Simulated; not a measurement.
Input, command and steps of a relaxation.

```yaml
crystal:
  lattice:
    - [0.0, 4.56487, 4.56487]
    - [4.56487, 0.0, 4.56487]
    - [4.56487, 4.56487, 0.0]
  atoms:
    - { symbol: Na, position: [0.625, 0.625, 0.625] }
    - { symbol: Na, position: [0.125, 0.625, 0.625] }
    - { symbol: Na, position: [0.625, 0.625, 0.125] }
    - { symbol: Na, position: [0.625, 0.125, 0.625] }
    - { symbol: W, position: [0.0, 0.0, 0.0] }
    - { symbol: W, position: [0.25, 0.25, 0.25] }
    - { symbol: O, position: [0.887246, 0.887246, 0.887246] }
    - { symbol: O, position: [0.911738, 0.362754, 0.362754] }
    - { symbol: O, position: [0.887246, 0.887246, 0.338262] }
    - { symbol: O, position: [0.362754, 0.911738, 0.362754] }
    - { symbol: O, position: [0.338262, 0.887246, 0.887246] }
    - { symbol: O, position: [0.362754, 0.362754, 0.362754] }
    - { symbol: O, position: [0.887246, 0.338262, 0.887246] }
    - { symbol: O, position: [0.362754, 0.362754, 0.911738] }
basis:
  ecutwfc: 420
kpoints:
  mp_grid: { grid: [4, 4, 4] }
hamiltonian:
  xc: pbe
  dispersion: d3bj
  hubbard: { sites: [{ species: W, l: d, u_eff: 6.2 }] }
scf:
  occupations: { method: gaussian, width: 0.02 }
output:
  forces: true
  stress: true
  eigenvalues: true
relax:
  adjacent_minimum: "off"
  f_tol: 0.02
  max_steps: 70
  cell: { stress_tol: 0.1 }
```

```bash
dft run input.yaml --threads 2 --pin off --max-ram 5120MiB --backend cpu --events-out ev --progress --plain --runs-dir out
```

The calculation used an electronic-structure code, DFT PBE+U+D3(BJ), scalar-relativistic, plane waves, PAW.

Of 4 frames 4 are shown, positions in Å and forces in eV/Å; the SCF threshold varies from step to step. Steps run on the plane waves of an earlier cell, with a Pulay correction in the pressure. The basis is chosen afresh for the last frame, the zero of the energies, and can be on the way; energy and pressure step there, also at an unchanged geometry.

```xyz
14
Lattice="0.0000 4.5649 4.5649 4.5649 0.0000 4.5649 4.5649 4.5649 0.0000" Properties=species:S:1:pos:R:3:forces:R:3 pbc="T T T" step=1 free_energy_over_end_meV_per_atom=2.69 pressure_GPa=2.43
Na    5.7061    5.7061    5.7061    0.0000    0.0000    0.0000
Na    5.7061    3.4237    3.4237    0.0000    0.0000    0.0000
Na    3.4237    3.4237    5.7061    0.0000    0.0000    0.0000
Na    3.4237    5.7061    3.4237    0.0000    0.0000    0.0000
W     0.0000    0.0000    0.0000    0.0000    0.0000    0.0000
W     2.2824    2.2824    2.2824    0.0000    0.0000    0.0000
O     8.1003    8.1003    8.1003   -0.4050   -0.4050   -0.4050
O     3.3119    5.8179    5.8179    0.4050   -0.4050   -0.4050
O     5.5943    5.5943    8.1003    0.4050    0.4050   -0.4050
O     5.8179    3.3119    5.8179   -0.4050    0.4050   -0.4050
O     8.1003    5.5943    5.5943   -0.4050    0.4050    0.4050
O     3.3119    3.3119    3.3119    0.4050    0.4050    0.4050
O     5.5943    8.1003    5.5943    0.4050   -0.4050    0.4050
O     5.8179    5.8179    3.3119   -0.4050   -0.4050    0.4050
14
Lattice="0.0000 4.5706 4.5706 4.5706 0.0000 4.5706 4.5706 4.5706 0.0000" Properties=species:S:1:pos:R:3:forces:R:3 pbc="T T T" step=2 free_energy_over_end_meV_per_atom=0.16 pressure_GPa=-0.20
Na    5.7133    5.7133    5.7133    0.0000    0.0000    0.0000
Na    5.7133    3.4280    3.4280    0.0000    0.0000    0.0000
Na    3.4280    3.4280    5.7133    0.0000    0.0000    0.0000
Na    3.4280    5.7133    3.4280    0.0000    0.0000    0.0000
W     0.0000    0.0000    0.0000    0.0000    0.0000    0.0000
W     2.2853    2.2853    2.2853    0.0000    0.0000    0.0000
O     8.1036    8.1036    8.1036    0.0040    0.0040    0.0040
O     3.3229    5.8183    5.8183   -0.0040    0.0040    0.0040
O     5.6082    5.6082    8.1036   -0.0040   -0.0040    0.0040
O     5.8183    3.3229    5.8183    0.0040   -0.0040    0.0040
O     8.1036    5.6082    5.6082    0.0040   -0.0040   -0.0040
O     3.3229    3.3229    3.3229   -0.0040   -0.0040   -0.0040
O     5.6082    8.1036    5.6082   -0.0040    0.0040   -0.0040
O     5.8183    5.8183    3.3229    0.0040    0.0040   -0.0040
14
Lattice="0.0000 4.5676 4.5676 4.5676 0.0000 4.5676 4.5676 4.5676 0.0000" Properties=species:S:1:pos:R:3:forces:R:3 pbc="T T T" step=3 free_energy_over_end_meV_per_atom=0.06 pressure_GPa=-0.05
Na    5.7095    5.7095    5.7095    0.0000    0.0000    0.0000
Na    5.7095    3.4257    3.4257    0.0000    0.0000    0.0000
Na    3.4257    3.4257    5.7095    0.0000    0.0000    0.0000
Na    3.4257    5.7095    3.4257    0.0000    0.0000    0.0000
W     0.0000    0.0000    0.0000    0.0000    0.0000    0.0000
W     2.2838    2.2838    2.2838    0.0000    0.0000    0.0000
O     8.0979    8.0979    8.0979   -0.0010   -0.0010   -0.0010
O     3.3212    5.8141    5.8141    0.0010   -0.0010   -0.0010
O     5.6050    5.6050    8.0979    0.0010    0.0010   -0.0010
O     5.8141    3.3212    5.8141   -0.0010    0.0010   -0.0010
O     8.0979    5.6050    5.6050   -0.0010    0.0010    0.0010
O     3.3212    3.3212    3.3212    0.0010    0.0010    0.0010
O     5.6050    8.0979    5.6050    0.0010   -0.0010    0.0010
O     5.8141    5.8141    3.3212   -0.0010   -0.0010    0.0010
14
Lattice="0.0000 4.5676 4.5676 4.5676 0.0000 4.5676 4.5676 4.5676 0.0000" Properties=species:S:1:pos:R:3:forces:R:3 pbc="T T T" step=4 free_energy_over_end_meV_per_atom=0.00 pressure_GPa=-0.04
Na    5.7095    5.7095    5.7095    0.0000    0.0000    0.0000
Na    5.7095    3.4257    3.4257    0.0000    0.0000    0.0000
Na    3.4257    3.4257    5.7095    0.0000    0.0000    0.0000
Na    3.4257    5.7095    3.4257    0.0000    0.0000    0.0000
W     0.0000    0.0000    0.0000    0.0000    0.0000    0.0000
W     2.2838    2.2838    2.2838    0.0000    0.0000    0.0000
O     8.0979    8.0979    8.0979   -0.0010   -0.0010   -0.0010
O     3.3212    5.8141    5.8141    0.0010   -0.0010   -0.0010
O     5.6050    5.6050    8.0979    0.0010    0.0010   -0.0010
O     5.8141    3.3212    5.8141   -0.0010    0.0010   -0.0010
O     8.0979    5.6050    5.6050   -0.0010    0.0010    0.0010
O     3.3212    3.3212    3.3212    0.0010    0.0010    0.0010
O     5.6050    8.0979    5.6050    0.0010   -0.0010    0.0010
O     5.8141    5.8141    3.3212   -0.0010   -0.0010    0.0010
```

It took 14 s on 2 threads of Arm Neoverse V2 (shared host), peak memory 0.58 GiB.

Spin–orbit coupling is left out, which can shift energies with elements as heavy as these. An atom lies near a switch of its D3 coefficient C6 between reference coordination numbers, so the dispersion energy changes steeply there and can make or shift the minimum.